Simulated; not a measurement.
# Hf2CN (R-3m): zero-pressure volume and bulk modulus with BLYP

An exercise on one series of results from a longer session: the logs are not shown, and one member is left open.

Computed with an electronic-structure code (DFT BLYP, scalar-relativistic, plane waves, PAW, unless a step's input says otherwise).

1 further run of the same task is left out (it didn't finish). Runs told in other sessions of the task aren't counted.

## Starting point

It takes space group R-3m (No. 166, trigonal). The conventional cell has a = 3.234 Å, b = 3.234 Å, c = 15.865 Å, α = 90.00°, β = 90.00°, γ = 120.00°. Around C (site symmetry -3m) lie 6 Hf at 2.28 Å. Around Hf (site symmetry 3m) lie 3 C at 2.28 Å and 3 N at 2.30 Å. N (site symmetry -3m) has 6 Hf at 2.30 Å in its first shell of neighbours.

Coordinates:

```cif
data_structure
_symmetry_space_group_name_H-M 'P 1'
_symmetry_Int_Tables_number 1
_cell_length_a 5.6082
_cell_length_b 5.6082
_cell_length_c 5.6082
_cell_angle_alpha 33.512
_cell_angle_beta 33.512
_cell_angle_gamma 33.512
_cell_volume 47.89
loop_
_atom_site_label
_atom_site_type_symbol
_atom_site_fract_x
_atom_site_fract_y
_atom_site_fract_z
_atom_site_occupancy
C1 C 0.00000 0.00000 0.00000 1
Hf1 Hf 0.74863 0.74863 0.74863 1
Hf2 Hf 0.25137 0.25137 0.25137 1
N1 N 0.50000 0.50000 0.50000 1
```

An earlier run on this cell at PBE gave 4.73 GPa at 11.972 Å³/atom (8×8×8 mesh), no gap. The cell is compressed at this level.

Set-up of the first run:

input.yaml

```yaml
crystal:
  lattice:
    - [1.6168180621, 0.9334703434, 5.2883049738]
    - [-1.6168180621, 0.9334703434, 5.2883049738]
    - [0.0, -1.8669406868, 5.2883049738]
  atoms:
    - { symbol: C, position: [0.0, 0.0, 0.0] }
    - { symbol: Hf, position: [0.7486296203, 0.7486296203, 0.7486296203] }
    - { symbol: Hf, position: [0.2513703797, 0.2513703797, 0.2513703797] }
    - { symbol: "N", position: [0.5, 0.5, 0.5] }
basis:
  ecutwfc: 420
  ecutrho_ratio: 4
kpoints:
  mp_grid: { grid: [8, 8, 8] }
hamiltonian:
  xc: blyp
scf:
  occupations: { method: gaussian, width: 0.05 }
output:
  forces: true
  stress: true
  eigenvalues: true
relax:
  f_tol: 0.02
  max_steps: 40
  cell: { stress_tol: 0.2, fix: [volume] }
```

Run with:

```
$ dft run input.yaml --threads 4 --pin off --max-ram 8192MiB --backend cpu --events-out ev --progress --plain --runs-dir out
```

Steps of the session up to this table: At the given cell; Stepping to 12.980 Å³/atom; Stepping to 12.572 Å³/atom; Stepping to 12.575 Å³/atom; Volume × 0.98 of the new zero; Volume × 1.02 of the new zero; Volume × 0.96 of the new zero; Volume × 1.04 of the new zero.

One of the session's tables, all rows but one given; the rest of the session is left out.

It belongs to the step «Energy and pressure against volume». 

| volume (Å³/atom) | energy (meV/atom) | pressure (GPa) |
| --- | --- | --- |
| 12.072 | 15.64 | 10.31 |
| 12.324 | 3.77 | 4.89 |
| 12.575 | 0.00 | 0.00 |
| 12.827 | ? | ? |
| 13.078 | 13.59 | -8.36 |

**Question.** Estimate the row for volume (Å³/atom) = 12.827.

Worked estimate for «energy (meV/atom)». A straight line through the neighbours (12.575, 0.00) and (13.078, 13.59) gives 0.00 + (13.59 − 0.00) × (12.827 − 12.575) / (13.078 − 12.575) = 6.81; a parabola fitted to 3 rows on both sides gives 3.28.

As computed: energy (meV/atom): 3.52; pressure (GPa): -4.40. In «energy (meV/atom)» the line misses by +3.29 and the parabola by -0.24.

To keep in mind: Warnings in the runs' records: bands unlocked at the loops exit.

Wall-clock times with 4 atoms in the input, where recorded: PBE fixed-volume relaxation, 7.9 s; BLYP fixed-volume relaxation (8 runs), 8.6 to 13 s each. They ran on 4 threads of Arm Neoverse V1. Each time covers all that its run computed. The hosts were shared, so the times are rough. The program was a development build.
